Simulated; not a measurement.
Runs of the program on MnPt. The structure is tetragonal, space group P4/mmm (No. 123). Conventional cell: a = 2.830 Å, b = 2.830 Å, c = 3.660 Å, α = 90.00°, β = 90.00°, γ = 90.00°. Pt (site symmetry 4/mmm) has 8 Mn at 2.71 Å and 4 Pt at 2.83 Å as nearest neighbours. Mn (site symmetry 4/mmm) has 8 Pt at 2.71 Å and 4 Mn at 2.83 Å as nearest neighbours.

```csv
task,level,potentials or basis,spin,U,cell,k mesh,cutoff (eV),smearing,gap on the mesh (eV),pressure (GPa),moment (μB)
band structure,LDA,"all-electron LAPW, scalar-relativistic","collinear, ferromagnetic start",-,as given,9 × 9 × 7,266,fermi-dirac 0.05 eV,-,(b),4.00
elastic constants,PBEsol,"all-electron LAPW, scalar-relativistic","collinear, ferromagnetic start",-,as given,7 × 7 × 5,285,fermi-dirac 0.05 eV,none,(c),(a)
relaxation of cell and atoms,PBE,"all-electron LAPW, scalar-relativistic","collinear, ferromagnetic start",-,relaxed,9 × 9 × 7,-,fermi-dirac 0.05 eV,-,0.0,4.44
single point,PBE,"all-electron LAPW, scalar-relativistic","collinear, ferromagnetic start",-,as given,9 × 9 × 7,266,gaussian 0.025 eV,none,4.4,4.16
single point,PBEsol+U,"all-electron LAPW, scalar-relativistic","collinear, random start","Mn d U = 4.5 eV, Pt d U = 3.5 eV",as given,9 × 9 × 7,266,tetrahedron,none,13.4,4.73
band structure,PBEsol,"all-electron LAPW, relativistic spinors","non-collinear, ferromagnetic start, SOC",-,as given,7 × 7 × 5,266,fermi-dirac 0.05 eV,-,-5.2,4.07
single point,PBE,"all-electron LAPW, scalar-relativistic","collinear, ferromagnetic start",-,as given,9 × 9 × 7,266,gaussian 0.015 eV,none,4.3,4.15
single point,PBE,"all-electron LAPW, scalar-relativistic","collinear, ferromagnetic start",-,as given,9 × 9 × 7,266,gaussian 0.02 eV,none,4.4,4.16
```

Alike in all rows: basis error allowed 0.001 eV/atom.

Q: Estimate the missing entries.

A: (a) 4.11; (b) -11.4; (c) -4.4.

Caveats: the k mesh is thin for a metal, which can move the energy by tens of meV per atom (some runs); the magnetic state may not be the lowest (some runs); spin-orbit coupling is left out, which moves the levels of the heavy elements (some runs); a metal's response needs a denser mesh (some runs); the cell is more than 3 GPa from zero pressure, which shifts response properties (some runs); elastic constants of metals need much finer meshes, so these are rough (some runs); U is the effective U less J, on atomic orbitals that reach past the spheres (some runs).

A k mesh can miss the band edges, and rows without SOC leave out spin-orbit coupling on Pt.

A gap of «none» marks a metal or a gap under the smearing width.

Wall times with 2 atoms in the input: PBE single point (3 runs), 32 to 36 s each; PBEsol+U single point, 37 s; LDA band structure, 38 s; PBE cell relaxation, 2.1 min; PBEsol band structure with spin-orbit coupling, 2.6 min; PBEsol elastic-constant run, 3.3 min. They ran on 2 threads of Arm Neoverse V1. Launch command: `dft run input.yaml --threads 2 --pin off --max-ram 6144MiB --backend cpu --events-out ev --progress --plain --runs-dir out`. Each time covers all that its run computed. The hosts were shared with other jobs. The program was a development build.
